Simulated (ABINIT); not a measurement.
# ZrS: band structure with revPBE

The system is ZrS.

```
Zr S
1.0
     0.00000    2.62500    2.62500
     2.62500    0.00000    2.62500
     2.62500    2.62500    0.00000
Zr S
1 1
Cartesian
  0.0000 0.0000 0.0000
  2.6250 2.6250 2.6250
```

- Program: ABINIT 10.8.3 (patched build)
- Task: band structure
- Functional: revPBE
- Potentials or basis: JTH PAW PBE v2.0
- Cutoff: 544 eV
- k mesh: 9 × 9 × 9
- Occupations: fermi-dirac, width 0.05 eV
- Spin: spin-orbit coupling, no magnetisation
- Fine-grid cutoff: 1088.46 eV
- Exchange and correlation inside the PAW spheres: full angular mesh (pawxcdev 0, this build's default; the released program takes 1)

```json
{
  "Pressure": "-0.2 GPa",
  "Band gap on the k mesh": "none (metal or under the smearing width)",
  "Valence electrons inside the program's atomic spheres": "Zr 9.06; S 3.68"
}
```

Levels at the corners of the path, in eV from the Fermi level:
| point | band 15 | band 16 | band 17 | band 18 | band 19 | band 20 | band 21 | band 22 |
| --- | --- | --- | --- | --- | --- | --- | --- | --- |
| Γ | -3.48 | -3.48 | -1.31 | -1.31 | -1.31 | -1.31 | -1.25 | -1.25 |
| X | -4.39 | -4.39 | -3.36 | -3.36 | 0.55 | 0.55 | 2.35 | 2.35 |
| W | -5.85 | -5.85 | 0.05 | 0.05 | 0.10 | 0.10 | 1.83 | 1.83 |
| K | -5.27 | -5.27 | -1.41 | -1.41 | 1.80 | 1.80 | 2.01 | 2.01 |
| Γ | -3.48 | -3.48 | -1.31 | -1.31 | -1.31 | -1.31 | -1.25 | -1.25 |
| L | -5.92 | -5.92 | 1.50 | 1.50 | 1.51 | 1.51 | 1.83 | 1.83 |
| U | -5.27 | -5.27 | -1.41 | -1.41 | 1.80 | 1.80 | 2.01 | 2.01 |
| W | -5.85 | -5.85 | 0.05 | 0.05 | 0.10 | 0.10 | 1.83 | 1.83 |
| L | -5.92 | -5.92 | 1.50 | 1.50 | 1.51 | 1.51 | 1.83 | 1.83 |
| K | -5.27 | -5.27 | -1.41 | -1.41 | 1.80 | 1.80 | 2.01 | 2.01 |

Wall time 3.5 min on 1 thread of Arm Neoverse V1, with other jobs on the host, peak memory 0.22 GiB.

Caveat: the PAW data sets were made with another functional, which shifts forces and pressure a little.
